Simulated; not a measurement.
Sn4Au: computed properties

The calculation used DFT PBE, scalar-relativistic, plane waves, PAW.

Cutoff 420 eV; k points 6×6×6 on the computed 10-atom cell (Γ-centred); Gaussian smearing, width 0.10 eV; no spin polarisation.

The structure is relaxed at this level of theory with its symmetry kept. Whether it is the stable form of this composition wasn't checked.

```
Sn Au
1.0
     6.60969    0.00000    0.00000
     0.00000    3.32982    5.99772
     0.00000   -3.32982    5.99772
Sn Au
8 2
Direct
  0.16602 0.45755 0.78574
  0.83398 0.78574 0.45755
  0.33398 0.95755 0.28574
  0.66602 0.28574 0.95755
  0.33391 0.02641 0.69807
  0.66609 0.69807 0.02641
  0.16609 0.52641 0.19807
  0.83391 0.19807 0.52641
  0.00000 0.99203 0.99203
  0.50000 0.49203 0.49203
```

```json
{
  "Space group": "Ccce (No. 68)",
  "Volume per atom": "26.40 Å³",
  "Formation energy from the elements' standard states (uncorrected)": "-0.072 eV/atom",
  "Kohn–Sham band gap": "none (metal)",
  "Density of states at the Fermi level": "5.42 states/eV per cell",
  "Löwdin character within 0.5 eV of the Fermi level": "Sn 5p 74 %, Sn 5s 16 %, unprojected 4 %",
  "Bader charges (e)": "Sn (8 in the cell) 0.24, Au (2 in the cell) -0.96"
}
```

Spin-orbit coupling is left out, which matters for the bands of heavy elements.

Cost: 1 run of about 17 core-minutes, on Arm Neoverse V2 (shared hosts).